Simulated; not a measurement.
# BeNi: how the settings move a single-point run

How sensitive is a single-point run of BeNi to its settings? A reference run comes first, then one run with altered input.

Method: reference: DFT, PBE, PAW with the program's default frozen-core files, scalar-relativistic.

## 1. Starting point

The structure is cubic, space group Pm-3m (No. 221). The conventional cell has a = 2.252 Å, b = 2.252 Å, c = 2.252 Å, α = 90.00°, β = 90.00°, γ = 90.00°. Around Be (site symmetry m-3m) lie 8 Ni at 1.95 Å. Ni (site symmetry m-3m) has 8 Be at 1.95 Å as nearest neighbours.

Structure file:

```
CELL_PARAMETERS angstrom
2.25239 0.00000 0.00000
0.00000 2.25239 0.00000
0.00000 0.00000 2.25239
ATOMIC_POSITIONS crystal
Be 0.00000 0.00000 0.00000
Ni 0.50000 0.50000 0.50000
```

## 2. The reference run

The input, input.yaml:

```yaml
crystal:
  lattice:
    - [2.2523938787, 0.0, 0.0]
    - [0.0, 2.2523938787, 0.0]
    - [0.0, 0.0, 2.2523938787]
  atoms:
    - { symbol: Be, position: [0.0, 0.0, 0.0] }
    - { symbol: Ni, position: [0.5, 0.5, 0.5] }
kpoints:
  mp_grid: { grid: [13, 13, 13] }
scf:
  occupations: { method: fermi_dirac, width: 0.03 }
  lower_state_search: "off"
hamiltonian:
  xc: pbe
  pseudopotentials: { kind: paw }
output:
  forces: true
  stress: true
  eigenvalues: true
```

Command:

```console
dft run input.yaml --threads 1 --pin off --max-ram 3072MiB --backend cpu --events-out ev --progress --plain --runs-dir out
```

## 3. Changing settings: occupations.method methfessel_paxton, occupations.width 0.15, pseudopotentials.source jth

input.yaml: that of step 2 with these lines changed.

```diff
@@ -11,3 +11,3 @@
 scf:
-  occupations: { method: fermi_dirac, width: 0.03 }
+  occupations: { method: methfessel_paxton, width: 0.15 }
   lower_state_search: "off"
@@ -15,3 +15,3 @@
   xc: pbe
-  pseudopotentials: { kind: paw }
+  pseudopotentials: { kind: paw, source: jth }
 output:
@@ -20 +20,5 @@
   eigenvalues: true
+  write_density: true
+  write_potential: true
+  elf: true
+  volumetric_format: npy
```

Before running it: what results should come out? Wanted: for each run, ending; energy change; pressure; gap; force.

The runs gave:

| run | ending | energy change | pressure (GPa) | gap (eV) | force (eV/Å) | cycles | time |
| --- | --- | --- | --- | --- | --- | --- | --- |
| reference | converged | - | 205.3 | 0.00 | 0.00 | 6 | 1.2 s |
| 1: occupations.method methfessel_paxton, occupations.width 0.15, pseudopotentials.source jth | converged | not comparable | 207.3 | 0.00 | 0.00 | 6 | 10 s |

Times don't compare one to one where runs were asked for different outputs or read a saved state (see the inputs); cycles may leave out searches for a lower state.

Residual by cycle in the longest SCF loop of each run; runs are numbered as in the table. The quantity is the density residual dr2, in eV.

| cycle | reference | run 1 |
| --- | --- | --- |
| 1 | 8.4e-4 | 1.26 |
| 2 | 2.4e-4 | 0.458 |
| 3 | 3.1e-5 | 0.00405 |
| 4 | 2.4e-7 | 1.5e-5 |
| 5 | 7.3e-8 | 9.7e-7 |
| 6 | 1.9e-11 | 1.9e-9 |

A change of potentials puts the total energy on another scale; the pressure goes from 205.3 to 207.3 GPa. The smearing changed too. The structure is not at rest: the sound run finds 205 GPa, so these are no properties of the relaxed crystal. 

Timing: of two timed runs behind this (inputs of 2 atoms), the shorter took 1.2 s of wall time and the longer 10 s, on one thread of Arm Neoverse V1. The hosts were shared with other jobs. The program was a development build.
